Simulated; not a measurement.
**Al2Ru: a faulty run and its cure**

The input below was meant for crystalline Al2Ru, with r2SCAN, plane waves and PAW.

```yaml
crystal:
  lattice:
    - [0.0, 3.9898374997, 4.3915250777]
    - [2.3524746913, 0.0, 4.3915250777]
    - [2.3524746913, 3.9898374997, 0.0]
  atoms:
    - { symbol: Al, position: [0.07906103, 0.42093897, 0.07906103] }
    - { symbol: Al, position: [0.42093897, 0.07906103, 0.42093897] }
    - { symbol: Al, position: [0.17093897, 0.82906103, 0.17093897] }
    - { symbol: Al, position: [0.82906103, 0.17093897, 0.82906103] }
    - { symbol: Ru, position: [0.75, 0.75, 0.75] }
    - { symbol: Ru, position: [0.5, 0.5, 0.5] }
total_charge: 1
basis:
  ecutwfc: 500
kpoints:
  mp_grid: { grid: [10, 10, 10] }
hamiltonian:
  xc: r2scan
scf:
  occupations: { method: fixed }
output:
  forces: true
  stress: true
  eigenvalues: true
```

Command:

```bash
dft run input.yaml --threads 1 --pin off --max-ram 2560MiB --backend cpu --events-out ev --progress --plain --runs-dir out
```

Output, shortened:

```text
Error: inconsistent input (scf.occupations.method, magnetization): a σ = 0 step fill (method: fixed, or a smearing width below the step floor) cannot realise an odd electron count (43) without a locked total moment — the per-k integer fill puts the same N_el/2 bands in each spin channel …
```

Question: Name the fault and the cure.

Answer: The fault is a charge on a gapped cell under fixed occupations. An odd number of electrons can't fill whole bands in two equal spin channels. The cure is a smearing, or a spin lock.

Mended input, as a difference:

```diff
 scf:
-  occupations: { method: fixed }
+  occupations: { method: gaussian, width: 0.05 }
```

Result of the mended run: a pressure of 11.44 GPa, a largest force of 0.186 eV/Å, no gap.

Time of the mended run: 55 s on 1 thread of Oxide Virtual Turin-like Processor (Zen 5) (shared host), peak memory 0.94 GiB.